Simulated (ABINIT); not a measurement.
YN:

```
Y N
1.0
     0.00000    2.64799    2.64799
     2.64799    0.00000    2.64799
     2.64799    2.64799    0.00000
Y N
1 1
Direct
  0.00000 0.00000 0.00000
  0.25000 0.25000 0.25000
```

The cell comes from a database or a generator and needn't be the stable form of this composition.

Base run:

- Program: ABINIT 10.8.3 (patched build)
- Functional: PBE
- Potentials or basis: JTH PAW PBE v2.0
- Cutoff: 707 eV
- k mesh: 9 × 9 × 9
- Occupations: fermi-dirac, width 0.05 eV
- Spin: no spin polarisation

Its results: band gap on the k mesh 2.10 eV, indirect (least direct gap 2.32 eV); pressure -1.1 GPa.

Problem. The run is repeated on the same cell with these changes: functional from PBE to LDA; potentials or basis from JTH PAW PBE v2.0 to JTH PAW LDA v2.0. What comes out?

Solution. Band gap on the k mesh 2.01 eV, indirect (least direct gap 2.22 eV); pressure -7.2 GPa.

Caveats: an odd mesh through Γ misses points on the zone boundary, where band edges often lie (some runs).

Wall times with 2 atoms in the input: PBE single point, 13 s; LDA band structure, 31 s. They ran on one thread of AMD EPYC 9R45 (Zen 5). Launch command: `abinit run.abi > log 2>&1`. Each time covers all that its run computed. The hosts were shared with other jobs.
